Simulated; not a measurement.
Input and command of a plane-wave DFT calculation:

```yaml
crystal:
  lattice:
    - [-7.6954097801, 0.0, 0.0]
    - [0.0, -7.6954097801, 0.0]
    - [3.84770489, 3.84770489, 6.7534096408]
  atoms:
    - { symbol: Ca, position: [0.3477530355, 0.0977530355, 0.195506071] }
    - { symbol: Ca, position: [0.8477530355, 0.5977530355, 0.195506071] }
    - { symbol: Ca, position: [0.8477530355, 0.0977530355, 0.195506071] }
    - { symbol: Ca, position: [0.9022469645, 0.6522469645, 0.804493929] }
    - { symbol: Ca, position: [1.3477530355, 0.5977530355, 1.195506071] }
    - { symbol: Ca, position: [0.4022469645, 0.6522469645, 0.804493929] }
    - { symbol: Ca, position: [0.4022469645, 0.1522469645, 0.804493929] }
    - { symbol: Cl, position: [0.5716078585, 0.8216078585, 0.6432157169] }
    - { symbol: Cl, position: [0.5716078585, 0.3216078585, 0.6432157169] }
    - { symbol: Cl, position: [0.0716078585, 0.8216078585, 0.6432157169] }
    - { symbol: Cl, position: [0.0716078585, 0.3216078585, 0.6432157169] }
    - { symbol: Cl, position: [0.6783921415, 0.4283921415, 0.3567842831] }
    - { symbol: Cl, position: [0.6783921415, 0.9283921415, 0.3567842831] }
    - { symbol: Cl, position: [0.1783921415, 0.4283921415, 0.3567842831] }
    - { symbol: Cl, position: [0.1783921415, 0.9283921415, 0.3567842831] }
    - { symbol: F, position: [0.0, 0.5, 0.0] }
    - { symbol: F, position: [0.0, 0.0, 0.0] }
    - { symbol: F, position: [0.5, 0.5, 0.0] }
    - { symbol: F, position: [0.5, 0.0, 0.0] }
    - { symbol: F, position: [0.25, 0.25, 0.0] }
    - { symbol: F, position: [0.25, 0.75, 0.0] }
    - { symbol: F, position: [0.75, 0.25, 0.0] }
    - { symbol: F, position: [0.75, 0.75, 0.0] }
total_charge: -2
basis:
  ecutwfc: 420
kpoints:
  mp_grid: { grid: [4, 4, 4] }
hamiltonian:
  xc: pbesol
scf:
  occupations: { method: gaussian, width: 0.05 }
output:
  forces: true
  stress: true
  eigenvalues: true
relax:
  adjacent_minimum: "off"
  f_tol: 0.02
  max_steps: 50
```

```bash
dft run input.yaml --threads 4 --pin off --max-ram 9216MiB --backend cpu --events-out ev --progress --plain --runs-dir out
```

Processor: Arm Neoverse N1, 4 threads, on a host shared with other jobs.

Task: Estimate time, memory and problem size.

Result: About 2.4 min on 4 threads of Arm Neoverse N1, on a shared host, peak memory 1.4 GiB. It solves 115 bands at 13 k points (the mesh reduced by the symmetry that the task leaves, which can be less than the crystal's) with about 7883 plane waves, in 30 SCF iterations over 5 ionic steps.
